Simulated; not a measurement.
# SrIr2: further runs on the relaxed cell

One table from this session's results is given with a row withheld; the runs are named, their logs left out.

The COD entry's cell or inner coordinates are ideal or old and differ from later refinements, so a difference from it is no clean test against experiment.

Computed with an electronic-structure code (DFT PBE, scalar-relativistic, plane waves, PAW, unless a step's input says otherwise).

1 further run of the same task is left out (set aside as unsound or not needed).

## Starting point

Symmetry: Fd-3m, No. 227, cubic system. Conventional cell: a = 7.746 Å, b = 7.746 Å, c = 7.746 Å, α = 90.00°, β = 90.00°, γ = 90.00°. Around Sr (site symmetry -43m) lie 12 Ir at 3.21 Å and 4 Sr at 3.35 Å. Ir (site symmetry -3m) is surrounded by 6 Ir at 2.74 Å.

Coordinates:

```cif
data_structure
_symmetry_space_group_name_H-M 'P 1'
_symmetry_Int_Tables_number 1
_cell_length_a 5.4770
_cell_length_b 5.4770
_cell_length_c 5.4770
_cell_angle_alpha 60.000
_cell_angle_beta 60.000
_cell_angle_gamma 60.000
_cell_volume 116.18
loop_
_atom_site_label
_atom_site_type_symbol
_atom_site_fract_x
_atom_site_fract_y
_atom_site_fract_z
_atom_site_occupancy
Sr1 Sr 0.00000 0.00000 0.00000 1
Sr2 Sr 0.25000 0.25000 0.25000 1
Ir1 Ir 0.62500 0.62500 0.62500 1
Ir2 Ir 0.12500 0.62500 0.62500 1
Ir3 Ir 0.62500 0.62500 0.12500 1
Ir4 Ir 0.62500 0.12500 0.62500 1
```

It is the result of an earlier relaxation at this level (volume 19.36 Å³/atom; gap on the mesh: none (metal)).

Set-up of the first run:

The input, input.yaml:

```yaml
crystal:
  lattice:
    - [0.0, 3.8728233176, 3.8728233176]
    - [3.8728233176, 0.0, 3.8728233176]
    - [3.8728233176, 3.8728233176, 0.0]
  atoms:
    - { symbol: Sr, position: [0.0, 0.0, 0.0] }
    - { symbol: Sr, position: [0.25, 0.25, 0.25] }
    - { symbol: Ir, position: [0.625, 0.625, 0.625] }
    - { symbol: Ir, position: [0.125, 0.625, 0.625] }
    - { symbol: Ir, position: [0.625, 0.625, 0.125] }
    - { symbol: Ir, position: [0.625, 0.125, 0.625] }
basis:
  ecutwfc: 420
kpoints:
  mp_grid: { grid: [8, 8, 8] }
hamiltonian:
  xc: pbesol
scf:
  occupations: { method: gaussian, width: 0.1 }
output:
  forces: true
  stress: true
  eigenvalues: true
relax:
  adjacent_minimum: "off"
  f_tol: 0.005
  max_steps: 50
  cell: { stress_tol: 0.05 }
```

Launch:

```
dft run input.yaml --threads 2 --pin off --max-ram 5120MiB --backend cpu --events-out ev --progress --plain --runs-dir out
```

Steps of the session up to this table: Relaxing with PBEsol; The cell under PBE+D3(BJ); The cell under LDA; Relaxing with r2SCAN.

One table of the session follows, with a row left open; its other results are not shown here.

It belongs to the step «Relaxed cells side by side». 

| functional | a (Å) | b (Å) | c (Å) | volume (Å³/atom) |
| --- | --- | --- | --- | --- |
| PBE | 5.477 | 5.477 | 5.477 | 19.36 |
| PBEsol | 5.402 | 5.402 | 5.402 | 18.58 |
| PBE+D3(BJ) | 5.420 | 5.420 | 5.420 | 18.76 |
| LDA | 5.361 | 5.361 | 5.361 | 18.16 |
| r2SCAN | ? | ? | ? | ? |

Q: Estimate the row for r2SCAN from the others.

The run gave: a (Å): 5.442; b (Å): 5.442; c (Å): 5.442; volume (Å³/atom): 19.00. In the column «a (Å)» it lies between PBE+D3(BJ) (5.420) and PBE (5.477).

Wall time of the runs with 6 atoms in the input, where recorded: LDA cell relaxation, 25 s; PBE+D3(BJ) cell relaxation, 26 s; PBE cell relaxation, 27 s; PBEsol cell relaxation, 29 s; r2SCAN cell relaxation, 54 s. They ran on 2 threads of Arm Neoverse V2. The times give a sense of scale, and aren't a controlled comparison. The hosts were shared, and the program was a development build.
